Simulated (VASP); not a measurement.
Crystal: FeI2.

```
I Fe
1.0
     4.04000    0.00000    0.00000
    -2.02000    3.49874    0.00000
     0.00000    0.00000    6.75000
I Fe
2 1
Direct
  0.66667 0.33333 0.75000
  0.33333 0.66667 0.25000
  0.00000 0.00000 0.00000
```

| Quantity | Value |
| --- | --- |
| Program | VASP 6.6.1 |
| Task | relaxation of cell and atoms |
| Functional | BLYP |
| Dispersion | D3(BJ) |
| Potentials or basis | VASP PAW PBE potentials, release 64 (I, Fe) |
| Cutoff | 600 eV |
| k mesh | 8 × 8 × 4 |
| Occupations | fermi-dirac, width 0.05 eV |
| Spin | collinear spin, ferromagnetic start |
| Starting moments | [0.0, 0.0, 3.0] μB |

At the start: pressure -2.4 GPa; volume 31.80 Å³/atom.

Task: How do energy, volume and symmetry change on relaxing?

Result: Over 14 steps the energy falls by 17.5 meV/atom and the volume is 29.81 Å³/atom (-6.3 %); space group P-3m1 (No. 164, to 0.05 Å); moment 4.00 μB per cell.

The path:
```csv
step,energy change (eV),largest force (eV/Å),pressure (GPa),volume (Å³)
1,0.0000,0.3643,-2.43,95.41
2,-0.0118,2.6069,16.01,88.90
3,-0.0148,0.3056,-2.10,94.48
4,-0.0245,0.2584,-1.84,93.78
5,-0.0476,0.0755,-0.77,91.32
6,-0.0509,0.0827,0.17,90.10
7,-0.0509,0.0272,-0.16,90.35
8,-0.0510,0.0467,-0.06,90.25
9,-0.0514,0.0388,-0.07,90.16
10,-0.0523,0.0161,-0.11,89.87
11,-0.0524,0.0057,-0.13,89.73
12,-0.0518,0.1088,0.65,89.08
13,-0.0525,0.0249,0.03,89.54
14,-0.0525,0.0042,0.00,89.43
```

Final structure:
```xyz
3
Lattice="3.9777 0.0000 0.0000 -1.9888 3.4448 0.0000 0.0000 0.0000 6.5269" Properties=species:S:1:pos:R:3 pbc="T T T"
I     1.9888    1.1483    4.8926
I     0.0000    2.2965    1.6343
Fe   -1.9888    3.4448    0.0000
```

Caveat: the PAW data sets were made with another functional, which shifts forces and pressure a little.

Timing: the BLYP+D3(BJ) cell relaxation behind this (3 atoms in its input) took 20 min of wall time on one MPI rank of Intel Xeon Platinum 8488C (Sapphire Rapids). Command: `mpirun -np 1 vasp_std > vasp.out`. The host was shared, so the time is rough.
